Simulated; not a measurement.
Runs of the program on CdS. The structure is trigonal, space group P3m1 (No. 156). Conventional cell: a = 4.261 Å, b = 4.261 Å, c = 5.804 Å, α = 90.00°, β = 90.00°, γ = 120.00°. Cd (site symmetry 3m) is surrounded by 3 S at 2.46 Å. S (site symmetry 3m) has 3 Cd at 2.46 Å as nearest neighbours. Measurements of this composition are mostly on another form, of space group No. 186.

```tsv
task	level	cell	points for each segment of the path	gap on the mesh (eV)	pressure (GPa)	relaxed volume (Å³/atom)
band structure	PBE	as given	14	1.47	-0.2	-
relaxation of cell and atoms	revPBE	relaxed	-	(a)	0.0	(b)
relaxation of cell and atoms	revPBE+D3(BJ)	relaxed	-	none	0.0	20.29
relaxation of cell and atoms	revPBE+D4	relaxed	-	none	0.0	20.42
```

Alike in all rows: potentials or basis built-in PAW; no spin polarisation; k mesh 7 × 7 × 5; cutoff (eV) 420; smearing fermi-dirac 0.05 eV.

**Question.** Estimate the missing entries.

**Answer.** (a) 1.59; (b) 50.58.

Caveats: the plane-wave basis is chosen anew once the cell has moved, so the energies of steps on either side of that aren't comparable (some runs); the PAW data sets come from PBE, with cores solved anew for the run's functional, which leaves a small shift of forces and pressure (some runs); the volume moved by over 15 % (some runs); pairwise dispersion overbinds metals, which lowers pressure and volume (some runs); odd divisions of the mesh miss points on the zone boundary, where band edges often lie, so the gap on the mesh can be too wide (some runs).

A k mesh can miss the band edges, and the runs leave out spin-orbit coupling on Cd.

A gap of «none» marks a metal or a gap under the smearing width.

Wall times with 2 atoms in the input: PBE band structure, 10 s; revPBE cell relaxation, 25 s; revPBE+D3(BJ) cell relaxation, 60 s; revPBE+D4 cell relaxation, 64 s. They ran on 2 threads of Arm Neoverse V1. Launch command: `dft run input.yaml --threads 2 --pin off --max-ram 5632MiB --backend cpu --events-out ev --progress --plain --runs-dir out`. Each time covers all that its run computed. The hosts were shared, so the times are rough. The program was a development build.
